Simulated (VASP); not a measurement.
Sc3InC:

```
In Sc C
1.0
     4.55062    0.00000    0.00000
     0.00000    4.55062    0.00000
     0.00000    0.00000    4.55062
In Sc C
1 3 1
Direct
  0.00000 0.00000 0.00000
  0.50000 0.50000 0.00000
  0.00000 0.50000 0.50000
  0.50000 0.00000 0.50000
  0.50000 0.50000 0.50000
```

The cell comes from a database or a generator and needn't be the stable form of this composition.

```yaml
Program: VASP 6.6.1
Task: single point
Functional: PBE
Potentials_or_basis: VASP PAW PBE potentials, release 64 (In_d, Sc_sv, C)
Cutoff: 520 eV
k_mesh: 6 × 6 × 6
Occupations: fermi-dirac, width 0.05 eV
Spin: no spin polarisation
```

On this cell: pressure 0.4 GPa; largest force zero by symmetry; band gap on the k mesh none (metal or under the smearing width).

The same run follows on a disturbed copy (atoms moved at random, drawn with an rms of 0.05 Å):

```xyz
5
Lattice="4.5506 0.0000 0.0000 0.0000 4.5506 0.0000 0.0000 0.0000 4.5506" Properties=species:S:1:pos:R:3 pbc="T T T"
In    0.0122   -0.0102    0.0260
Sc    2.2520    2.2516   -0.0548
Sc    0.0137    2.3402    2.2591
Sc    2.2892   -0.0293    2.2337
C     2.2096    2.2497    2.2846
```

Problem. What does the disturbed cell give?

Solution. The energy (extrapolated to zero smearing) moves by +13.3 meV/atom; pressure 0.7 GPa; largest force 0.674 eV/Å; band gap on the k mesh none (metal or under the smearing width).

Forces on the atoms (eV/Å):
```
In  -0.126  0.071 -0.224
Sc   0.102  0.001  0.441
Sc  -0.423 -0.521 -0.011
Sc  -0.119  0.316  0.136
C    0.565  0.133 -0.342
```

Stress tensor (GPa, compression positive):
```
 0.90 -0.03  0.07
-0.03  0.40 -0.11
 0.07 -0.11  0.74
```

Timing: of two timed runs behind this (PBE single point; inputs of 5 atoms), the shorter took 33 s of wall time and the longer 2.8 min, on one MPI rank of Intel Xeon 6975P-C (Granite Rapids). Launch command: `mpirun -np 1 vasp_std > vasp.out`. The hosts were shared, so the times are rough.
